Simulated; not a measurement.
# GaP: Pb on a Ga site

All numbers are calculated (PBEsol, collinear spin where a state has unpaired electrons to hold, no spin-orbit coupling; PAW set soft_2, 420 eV, k-mesh 2×2×2 shifted by half a step), not measured.

The relaxed host crystal (Kohn–Sham gap 1.45 eV over the whole zone):

```
Ga P
1.0
     0.00000    2.71922    2.71922
     2.71922    0.00000    2.71922
     2.71922    2.71922    0.00000
Ga P
1 1
Direct
  0.00000 0.00000 0.00000
  0.25000 0.25000 0.25000
```

Supercell of 32 atoms, rows of the matrix [[1,-3,1],[1,1,-3],[1,1,1]] times the cell vectors; Pb on a Ga site at (0.000, 0.000, 0.000) in fractions of the cell above. Atoms are relaxed at the host's cell; charged cells sit in a uniform background.

The defect was relaxed in the charges 0, -1. Distances from the Pb atom (Å), by shell of the perfect crystal:

| shell | perfect crystal | state A | state B |
| --- | --- | --- | --- |
| 4 P | 2.35 | 2.67 | 2.62 |

| state | moment of the cell (μB) | moment on Pb (μB) | gap of the cell on the mesh (eV) | carriers |
| --- | --- | --- | --- | --- |
| A | 0.00 | 0.00 | 0.44 | none in the bands |
| B | 0.50 | 0.04 | 0.00 | in a band of the host or near its edge |

On this mesh the host's own supercell has a gap of 2.18 eV.

Which state has which charge?

A has charge -1; B has charge 0.

At charge 0 a carrier lies in a band of the host or at its edge (levels aligned by the semicore states), so it isn't shown to be bound to the defect (semilocal functionals spread carriers too far and can miss a bound one), and no level is taken from that state.

No formation energy is given, since the neutral cell holds a carrier in a band.

Caveats: semilocal functionals make gaps too small, which shifts levels too; small supercell, so energies and levels can be off by tenths of an eV; the atoms kept the symmetry of the start, so a distorted state could lie lower.

Run times: 6 of the runs behind this took 1.1 to 68 s of wall time each (median 6 s), on 8 threads of Arm Neoverse V1. Of these: PBEsol cell relaxation (2 atoms), 1.4 s; PBEsol phonon run, 5.2 s; PBEsol single point (32 atoms), 6.7 s; PBEsol relaxation (2 runs, 32 atoms), 20 to 68 s each. Launch command: `dft run input.yaml --threads 8 --pin off --max-ram 16384MiB --backend cpu --events-out ev --progress --plain --runs-dir out`. This isn't a like-for-like benchmark. The machines were shared, so the times are rough. The program was a development build.
